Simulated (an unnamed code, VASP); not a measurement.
# C125N2 in two plane-wave programs, part 2 of 2

Aim: how closely do two programs agree when they are given the same cell, functional and k mesh? Of the first pair: The structure shown is the start of the unnamed-code relaxation below; VASP solves that cell, so the two are compared at the walk's first step.

VASP 6.6.1 and the unnamed code.

So far. Step 3 (VASP: single point, PBE, start cell, pair 1): The run ends at a pressure of 3.59 GPa, with forces up to 3.0 eV/Å.

**6. VASP: single point, PBE, relaxed atoms in a fixed cell, pair 2**

Level of this step: PBE, spin-polarised from a ferromagnetic start; plane waves and PAW (C, N) (VASP).

The same cell, functional, mesh and smearing now go to VASP, with its own data sets.

Input file INCAR:

```
SYSTEM = C125N2
PREC = Accurate
ENCUT = 520
EDIFF = 1E-06
NELM = 200
ISMEAR = -1
SIGMA = 0.01
LREAL = Auto
ALGO = Normal
GGA = PE
NELECT = 511
NBANDS = 352
ISPIN = 2
MAGMOM = 0 -0 0 -0 0 -0 0 -0 0 -0 0 0 0 0 0 -0 0 -0 0 0 0 -0 0 -0 0 -0 0.02 -0 0 -0 0 -0 0 -0 0 0 0 0 0 -0 0 -0 -0 0 -0 0 -0.01 0.19 -0.01 0 -0 0 -0 0.01 -0 0.01 0 0 0 0 0 0 -0 0 0 0 -0 0 -0 0 -0.01 0.19 -0.01 0 -0 0 -0 0 -0 0.01 -0 0 0 0 -0 0 -0 0 -0 0 -0 0 -0 0 -0 0.02 -0 0 -0 0 -0 0.01 -0 0.01 0 0 0 0 0 0 -0 0 -0 0 -0 0 -0 0 -0 -0 0.01 -0 -0 0 -0 -0 0
LORBIT = 11
LWAVE = .FALSE.
LCHARG = .FALSE.
ISIF = 2
ISYM = 0
NUPDOWN = 1
LASPH = .TRUE.
GGA_COMPAT = .FALSE.
NCORE = 4
```

Input file POSCAR:

```
C125N2
1.0
    0.0000000000      7.1431635100      7.1431635100
    7.1431635100      0.0000000000      7.1431635100
    7.1431635100      7.1431635100      0.0000000000
C N
125 2
Direct
    0.1246720877      0.1244664083      0.1255277202
    0.1873822187      0.1871765394      0.1878244483
[... 1 atom line left out ...]
    0.1871653209      0.1869596416      0.4375734692
[... 1 atom line left out ...]
    0.1876045118      0.1873988325      0.6875786592
[... 1 atom line left out ...]
    0.1871283034      0.1869226241      0.9385468730
[... 2 atom lines left out ...]
    0.1240035610      0.3745792114      0.3751944930
    0.1917210574      0.4342560773      0.4346283848
    0.1289449174      0.3735980540      0.6236965414
    0.1914340776      0.4342471692      0.6896973765
    0.1238828918      0.3745638475      0.8762931906
[... 2 atom lines left out ...]
    0.1882809330      0.6869251837      0.1878240756
    0.1283917053      0.6230038806      0.3744790122
    0.1930737250      0.6842840923      0.4363578326
    0.1284163190      0.6228951129      0.6240431598
    0.1882498673      0.6868572330      0.6871553279
[... 4 atom lines left out ...]
    0.1248430171      0.8744616862      0.3753006888
[... 7 atom lines left out ...]
    0.3747848906      0.1237978817      0.3751944930
    0.4344617566      0.1915153781      0.4346283848
    0.3738037333      0.1287392380      0.6236965414
    0.4344528485      0.1912283982      0.6896973765
    0.3747695268      0.1236772124      0.8762931906
[... 1 atom line left out ...]
    0.3749588285      0.3747531492      0.1241145593
    0.4349128388      0.4347071594      0.1912423678
    0.4349116872      0.4347060078      0.6894562168
    0.3749781142      0.3747724348      0.8763335393
[... 1 atom line left out ...]
    0.3748894144      0.6236026490      0.1274148933
    0.4376300172      0.6871445258      0.1893533036
    0.3746509248      0.6361943152      0.3694400837
    0.4375606930      0.6869767043      0.4359642947
    0.3748131888      0.6234919263      0.6239654170
[... 8 atom lines left out ...]
    0.4375794148      0.9387835998      0.6868507763
[... 3 atom lines left out ...]
    0.6871308630      0.1880752537      0.1878240756
    0.6232095598      0.1281860260      0.3744790122
    0.6844897716      0.1928680457      0.4363578326
    0.6231007922      0.1282106396      0.6240431598
    0.6870629123      0.1880441880      0.6871553279
[... 2 atom lines left out ...]
    0.6238083284      0.3746837351      0.1274148933
    0.6873502051      0.4374243379      0.1893533036
    0.6363999945      0.3744452454      0.3694400837
    0.6871823836      0.4373550136      0.4359642947
    0.6236976057      0.3746075095      0.6239654170
[... 3 atom lines left out ...]
    0.6250995811      0.6248939018      0.1249523954
[... 1 atom line left out ...]
    0.6250459516      0.6248402722      0.3747967666
[... 15 atom lines left out ...]
    0.8746673654      0.1246373378      0.3753006888
[... 10 atom lines left out ...]
    0.9389892791      0.4373737354      0.6868507763
[... 18 atom lines left out ...]
    0.3695491700      0.3693434907      0.3695785562
    0.3692800488      0.3690743694      0.6422457824
```

Input file KPOINTS:

```
Points of the shifted mesh
1
Reciprocal
 0.2500000000  0.2500000000  0.2500000000 1
```

The projector-augmented-wave data sets are C and N (PBE family, release 64).

Launch:

```bash
mpirun -np 16 vasp_std
```

What it wrote:

```text
[... set-up lines as in an earlier step ...]
 entering main loop
       N       E                     dE             d eps       ncg     rms          rms(c)
DAV:   1     0.166672179145E+04    0.16667E+04   -0.27175E+05  1408   0.143E+03
DAV:   2    -0.102412633313E+04   -0.26908E+04   -0.25437E+04  1712   0.287E+02
DAV:   3    -0.117129551296E+04   -0.14717E+03   -0.14552E+03  1776   0.632E+01
DAV:   4    -0.117424865572E+04   -0.29531E+01   -0.29405E+01  1784   0.885E+00
DAV:   5    -0.117431896423E+04   -0.70309E-01   -0.70175E-01  1752   0.135E+00BRMIX: very serious problems
 the old and the new charge density differ
 old charge density:   510.00000 new  511.00000
    0.447E+01
DAV:   6    -0.114242428464E+04    0.31895E+02   -0.24378E+01  1608   0.816E+00    0.264E+01
DAV:   7    -0.113228181444E+04    0.10142E+02   -0.27753E+01  1656   0.855E+00    0.659E+00
DAV:   8    -0.113240706169E+04   -0.12525E+00   -0.13475E+00  1712   0.208E+00    0.322E+00
DAV:   9    -0.113242271697E+04   -0.15655E-01   -0.17482E-01  1728   0.867E-01    0.957E-01
[...]
DAV:  15    -0.113242284565E+04   -0.13277E-04   -0.97424E-06  1648   0.673E-03    0.684E-03
DAV:  16    -0.113242284757E+04   -0.19170E-05   -0.28151E-06  1312   0.354E-03    0.254E-03
DAV:  17    -0.113242284773E+04   -0.16209E-06   -0.32959E-07  1000   0.117E-03
   1 F= -.11324228E+04 E0= -.11324228E+04  d E =-.103682E-12  mag=     1.0000
```

OUTCAR, selected parts (step 6):

```text
 magnetization (x)
# of ion       s       p       d       tot
------------------------------------------
    1        0.000   0.002   0.000   0.002
    2       -0.000  -0.000   0.000  -0.000
    3        0.000   0.002   0.000   0.002
    4       -0.000  -0.000   0.000  -0.000
    5        0.000   0.000   0.000   0.000
    6       -0.000  -0.000   0.000  -0.000
[...]
125       -0.000  -0.000   0.000  -0.000
  126       -0.001   0.000   0.000  -0.001
  127       -0.001   0.001   0.000   0.000
--------------------------------------------------
tot          0.074   0.557   0.000   0.631
```

The run ends at a pressure of 3.91 GPa, with forces up to 0.036 eV/Å.

**7. Differences**

What differs besides the data sets and the points named for the pairs above, as far as they apply: site moments are counted in spheres of each program's own size. Total energies have different zeros and are not compared.

The two programs side by side:

| quantity | unnamed code | VASP | difference |
| --- | --- | --- | --- |
| total moment, fixed by the input (μB) | 1.00 | 1.00 | 0.00 |
| moment on C48 (μB) | 0.19 | 0.25 | -0.06 |
| moment on C72 (μB) | 0.19 | 0.25 | -0.06 |

The largest component of a force difference here is 30 meV/Å. The cell carries a charge of -1 e against a uniform background, so its pressure also hangs on how the neutralising background is counted, and in a defect's cell a gap may be the spacing between its levels.

**8. What came out**

```
r.m.s. force difference (single point, PBE, start cell, pair 1)                        : 1.3 % of the r.m.s. force
difference in moment on C48 (single point, PBE, relaxed atoms in a fixed cell, pair 2) : -0.061 μB
r.m.s. force difference (single point, PBE, relaxed atoms in a fixed cell, pair 2)     : 11 meV/Å
```

**Reading.** The r.m.s. force difference is 11 meV/Å (single point, PBE, relaxed atoms in a fixed cell, pair 2), within the 12 meV/Å picked in this series as the mark of a large difference. Such differences can come from data sets, numerical settings and the points named under the comparisons, not from the functional's error against experiment.

[Lines on the potential files, build, host, timing and source positions are cut from VASP's logs without a mark.]

[Logs are printed without paths, hosts, clocks, repeated set-up lines and the standing remarks that a program may print on its own settings, such as how far it seeks lower states.]

[Hosts, paths, dates, database ids (printed as entryN), source tags and the programs' standing remarks are cut or masked in the printed files.]

[VASP runs that did not converge can be left out without a line of their own.]
